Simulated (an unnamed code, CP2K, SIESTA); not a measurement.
**One calculation of In, 3 ways**

```
CELL_PARAMETERS angstrom
3.33548 0.00000 0.00000
-1.66774 2.88861 0.00000
0.00000 0.00000 5.50914
ATOMIC_POSITIONS crystal
In 0.66667 0.33333 0.75000
In 0.33333 0.66667 0.25000
```

This isn't the form of In at room conditions, which is tetragonal.

Alike in all runs: task band structure; functional LDA; k mesh 9 × 9 × 5; occupations fermi-dirac, width 0.05 eV; no spin polarisation; no spin-orbit coupling. LDA stands for any of its common fits. Pressure is positive in compression and, in plane waves, holds the error of the finite cutoff.

| program and potentials | plane-wave cutoff (eV) | notes | pressure (GPa) |
| --- | --- | --- | --- |
| CP2K, GTH_POTENTIALS In GTH-PADE-q13; TZVP-MOLOPT-PBE-GTH basis | - | atomic basis | -2.58 |
| SIESTA, files PseudoDojo sr-lda-0.4.1-standard, DZP (energy shift 0.003 Ry; two zetas on semicore shells) | - | atomic basis | -2.54 |
| unnamed code, all-electron LAPW, scalar-relativistic | - | - | -2.86 |

The pressure spans -2.86 (unnamed code, all-electron LAPW, scalar-relativistic) to -2.54 GPa (SIESTA, files PseudoDojo sr-lda-0.4.1-standard, DZP (energy shift 0.003 Ry; two zetas on semicore shells)), with all-electron results at -2.86. Rows in atomic bases carry the error of their basis and grid, which can be large.

The functional is the same throughout but for its coding, so the spread measures potentials, basis and numerics; runs on potential files found faulty are left out.

All three calculations give a negative pressure, so this hexagonal In cell is stretched relative to its LDA equilibrium volume and would contract if released. The sign is common to the all-electron and both pseudopotential treatments, and the spread between them is small compared with the pressure itself. LDA usually overbinds metals such as In because it describes the inhomogeneous density of separated atoms less well than the smoother density of the solid, which favours short bonds. This probably contributes to the tension, though a cell that is simply expanded would show the same sign.

The two atomic-basis results lie closer to each other than to the all-electron value of -2.86 GPa, and both give weaker tension. Their mutual agreement is therefore no proof of convergence; the shared offset may come from the finite bases, the treatment of the In core, or both. A single pressure also leaves open whether the stress is isotropic, and so whether the axial ratio would change as the cell contracts.

Wall-clock times with 2 atoms in the input: LDA band structure in the unnamed code, 15 s on one thread of Intel Xeon at 2.7 GHz. Time covers all that its run computed. The hosts were shared, and the unnamed code was a development build.
